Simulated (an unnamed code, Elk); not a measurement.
**Do two all-electron codes agree on BeSe?**

```
Be Se
1.0
     0.00000    2.53500    2.53500
     2.53500    0.00000    2.53500
     2.53500    2.53500    0.00000
Be Se
1 1
Direct
  0.00000 0.00000 0.00000
  0.75000 0.75000 0.75000
```

Atoms are numbered in the order listed.

The conventional cell has a = 5.070 Å, b = 5.070 Å, c = 5.070 Å, α = 90.00°, β = 90.00°, γ = 90.00°. Around Be (atom 1) lie 4 Se at 2.20 Å. Se (atom 2) is surrounded by 4 Be at 2.20 Å.

The geometry is COD entry 9008837, unchecked; take it as a test cell. It differs from other determinations.

Levels of theory: DFT, PBE, all-electron LAPW, scalar-relativistic (unnamed code); DFT, PBE, all-electron APW+lo, Dirac cores, scalar-relativistic bands (Elk 11.2.3 with local patches).

For LAPW: a Γ-centred 10×10×10 k mesh, Fermi–Dirac smearing of 0.02 eV, basis error target 1 meV/atom, no spin polarisation. Elk uses a Γ-centred 8×8×8 k mesh, Fermi–Dirac smearing of 0.0136 eV, R·Kmax = 8 on the mean sphere radius, lmax = 10.

Levels are in eV from the valence-band top of each run, named by the unnamed code's filling and matched by band index.

```csv
quantity,unnamed code,Elk,difference
band gap (eV),2.535,2.535,0.000
"third level below zero at W (-0.500, -0.250, 0.250)",-4.584,-4.586,-0.002
"highest filled level at W (-0.500, -0.250, 0.250)",-3.502,-3.503,-0.001
"lowest empty level at W (-0.500, -0.250, 0.250)",6.197,6.201,+0.004
"third level below zero at X (-0.500, -0.500, 0.000)",-5.305,-5.305,0.000
"highest filled level at X (-0.500, -0.500, 0.000)",-2.812,-2.812,0.000
"lowest empty level at X (-0.500, -0.500, 0.000)",2.535,2.535,0.000
"third level below zero at K (-0.375, 0.000, 0.375)",-4.855,-4.856,-0.001
"highest filled level at K (-0.375, 0.000, 0.375)",-2.351,-2.352,-0.001
"lowest empty level at K (-0.375, 0.000, 0.375)",3.715,3.716,+0.001
```

(1) How closely do the listed levels (all under 8 eV) agree, and where least?

Results:

(1) On average within 1 meV; the largest difference is 4 meV, for the lowest empty level at W (-0.500, -0.250, 0.250). Mesh, smearing or basis can differ between the runs, so the differences give a measure of numerical error and don't rank the programs.

Wall times with 2 atoms in the input: unnamed code, 12 s on one thread (processor not recorded). The unnamed code was a development build.
